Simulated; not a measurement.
Relaxing Sc4C3

Computed with DFT PBE, scalar-relativistic, plane waves, PAW.

The start is a database structure of Sc4C3, space group I-43d (No. 220).

The final relaxation ran on this input, with the default PAW datasets:

```yaml
crystal:
  lattice:
    - [-3.6071976302, 3.6071976302, 3.6071976302]
    - [3.6071976302, -3.6071976302, 3.6071976302]
    - [3.6071976302, 3.6071976302, -3.6071976302]
  atoms:
    - { symbol: Sc, position: [0.09886851, 0.5, 0.0] }
    - { symbol: Sc, position: [0.5, 0.0, 0.59886851] }
    - { symbol: Sc, position: [0.40113149, 0.40113149, 0.40113149] }
    - { symbol: Sc, position: [0.0, 0.09886851, 0.5] }
    - { symbol: Sc, position: [0.90113149, 0.90113149, 0.90113149] }
    - { symbol: Sc, position: [0.0, 0.59886851, 0.5] }
    - { symbol: Sc, position: [0.59886851, 0.5, 0.0] }
    - { symbol: Sc, position: [0.5, 0.0, 0.09886851] }
    - { symbol: C, position: [0.875, 0.25, 0.125] }
    - { symbol: C, position: [0.125, 0.875, 0.25] }
    - { symbol: C, position: [0.375, 0.625, 0.75] }
    - { symbol: C, position: [0.25, 0.125, 0.875] }
    - { symbol: C, position: [0.75, 0.375, 0.625] }
    - { symbol: C, position: [0.625, 0.75, 0.375] }
basis:
  ecutwfc: 420
kpoints:
  mp_grid: { grid: [8, 8, 8] }
hamiltonian:
  xc: pbe
scf:
  occupations: { method: gaussian, width: 0.02 }
output:
  forces: true
  stress: true
  eigenvalues: true
relax:
  adjacent_minimum: "off"
  f_tol: 0.01
  max_steps: 80
  cell: { stress_tol: 0.05 }
```

Launched as:

```bash
dft run input.yaml --threads 1 --pin off --max-ram 2560MiB --backend cpu --events-out ev --progress --plain --runs-dir out
```

It took 2.5 min on 1 thread of Arm Neoverse V2, on a shared host, peak memory 0.58 GiB.

End of the output:

```
SCF converged after 5 iterations
Free energy (F): -18599.085214 eV
Harris-Foulkes:  -18599.085214 eV  (|F-HF|=3.64e-12)
Internal energy: -18599.085214 eV  (E = F + TS)
E sigma→0 (E₀):  -18599.085214 eV
Fermi energy:    12.251651 eV
--- Per-component energies (eV) ---
  E_band       = -940.299901
  E_kinetic    = 2625.916846
  E_local      = -6058.704839  (includes V_loc(G=0)·N_el)
  E_nonlocal   = 811.655322
  E_hartree    = 2022.780954
  E_xc         = -1133.695394
  E_vxc        = -1405.132397  (∫ρ·V_xc dr)
  E_paw        = -8233.024269  (= ΣΔE_a)
  E_vpaw       = -959.596904  (= ΣTr[D̂ρ^β])
  E_aug_tail   = 0.000133  (compensation charges beyond the density's cutoff)
  E_ewald      = -8634.013966
  E_smearing   =  0.000000  (= −TS)
  E_closure    = 0.000000  (closes the sum)
  Σ components = -18599.085214   (vs F -18599.085214, Δ=0.00e0)
--- Forces (eV/Å), atoms counted from 1 ---
  atom   1  Sc     0.00111159    -0.00111159    -0.00111159
  atom   2  Sc    -0.00111159    -0.00111159     0.00111159
  atom   3  Sc     0.00111159     0.00111159     0.00111159
  atom   4  Sc    -0.00111159     0.00111159    -0.00111159
  atom   5  Sc     0.00111159     0.00111159     0.00111159
  atom   6  Sc    -0.00111159     0.00111159    -0.00111159
  atom   7  Sc     0.00111159    -0.00111159    -0.00111159
  atom   8  Sc    -0.00111159    -0.00111159     0.00111159
  atom   9  C      0.00000000     0.00000000     0.00000000
  atom  10  C      0.00000000     0.00000000     0.00000000
  atom  11  C      0.00000000     0.00000000     0.00000000
  atom  12  C      0.00000000     0.00000000     0.00000000
  atom  13  C      0.00000000     0.00000000     0.00000000
  atom  14  C      0.00000000     0.00000000     0.00000000
  max |Σ_I F_I| component: 3.04e-17 eV/Å
--- Stress (GPa, compression-positive) ---
       -0.020289       0.000000       0.000000
        0.000000      -0.020289       0.000000
        0.000000       0.000000      -0.020289
  P = ⅓ Tr σ = -0.0203 GPa (-0.203 kbar)
--- Relaxed structure (3 steps of the walk, 3 accepted, 1 SCFs on fresh bases) ---
  F+E_penalty+E_count = -18599.08521385 eV   max|allowed force component| = 1.112e-3 eV/Å   (the final SCF, on the basis selected at the relaxed cell)
  cell:  # Å, volume = 188.1267 Å³
    - [-3.609636, 3.609636, 3.609636]
    - [3.609636, -3.609636, 3.609636]
    - [3.609636, 3.609636, -3.609636]
  atoms:
    - { symbol: Sc, position: [0.098119, 0.5, 0.0] }
    - { symbol: Sc, position: [0.5, 0.0, 0.598119] }
    - { symbol: Sc, position: [0.401881, 0.401881, 0.401881] }
    - { symbol: Sc, position: [0.0, 0.098119, 0.5] }
    - { symbol: Sc, position: [0.901881, 0.901881, 0.901881] }
    - { symbol: Sc, position: [0.0, 0.598119, 0.5] }
    - { symbol: Sc, position: [0.598119, 0.5, 0.0] }
    - { symbol: Sc, position: [0.5, 0.0, 0.098119] }
    - { symbol: C, position: [0.875000, 0.250000, 0.125] }
    - { symbol: C, position: [0.125000, 0.875, 0.250000] }
    - { symbol: C, position: [0.375, 0.625, 0.75] }
    - { symbol: C, position: [0.25, 0.125, 0.875] }
    - { symbol: C, position: [0.75, 0.375000, 0.625] }
    - { symbol: C, position: [0.625, 0.75, 0.375000] }
```

Absolute energies hang on the potentials; compare differences alone.

The result has space group I-43d (No. 220). Around Sc lie 3 C at 2.26 Å; C has 4 Sc at 2.26 Å.

Against the elements it lies at -0.495 eV/atom. The zero of energy is the elements' standard structures at the same level; no fitted shifts are applied.

A structure relaxed within its symmetry needn't be a true minimum.